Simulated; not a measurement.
Runs of the program on InTe. Symmetry: Fm-3m, No. 225, cubic system. Conventional cell: a = 6.160 Å, b = 6.160 Å, c = 6.160 Å, α = 90.00°, β = 90.00°, γ = 90.00°. Te (site symmetry m-3m) has 6 In at 3.08 Å as nearest neighbours. In (site symmetry m-3m) has 6 Te at 3.08 Å as nearest neighbours.

```csv
task,level,cell,cutoff (eV),smearing,points for each segment of the path,gap on the mesh (eV),pressure (GPa),relaxed volume (Å³/atom)
single point,PBE,as given,420,gaussian 0.016 eV,-,none,3.0,-
relaxation of cell and atoms,RPBE,relaxed,420,fermi-dirac 0.05 eV,-,-,0.0,(a)
band structure,r2SCAN,as given,500,fermi-dirac 0.05 eV,14,none,1.9,-
single point,PBE,as given,420,gaussian 0.022 eV,-,none,3.0,-
single point,PBE,as given,420,gaussian 0.017 eV,-,none,3.0,-
relaxation of cell and atoms,BLYP,relaxed,420,fermi-dirac 0.05 eV,-,-,0.0,34.31
single point,PBE,as given,420,gaussian 0.023 eV,-,none,3.0,-
single point,PBE,as given,420,gaussian 0.015 eV,-,none,3.0,-
```

Alike in all rows: potentials or basis built-in PAW; no spin polarisation; k mesh 8 × 8 × 8.

**Question.** Fill in the values left out.

**Answer.** (a) 32.47.

Caveats: the PAW data sets come from PBE, with cores solved anew for the run's functional, which leaves a small shift of forces and pressure (some runs); the plane-wave basis is chosen anew once the cell has moved, so the energies of steps on either side of that aren't comparable (some runs); the volume moved by +11 % from the deposited cell, more than functionals usually miss (some runs); spin-orbit coupling is left out, which moves the levels of the heavy elements (some runs); the volume moved by over 15 % (some runs); the volume moved by +17 % from the deposited cell, more than functionals usually miss (some runs).

A k mesh can miss the band edges, and the runs leave out spin-orbit coupling on In, Te.

A gap of «none» marks a metal or a gap under the smearing width.

Wall times with 2 atoms in the input: PBE single point (5 runs), 0.6 to 0.79 s each; RPBE cell relaxation, 2.5 s; BLYP cell relaxation, 2.6 s; r2SCAN band structure, 4.1 s. They ran on 2 threads of Intel Xeon 6975P-C (Granite Rapids). Launch command: `dft run input.yaml --threads 2 --pin off --max-ram 5632MiB --backend cpu --events-out ev --progress --plain --runs-dir out`. The times give a sense of scale, and aren't a controlled comparison. The hosts were shared with other jobs. The program was a development build.
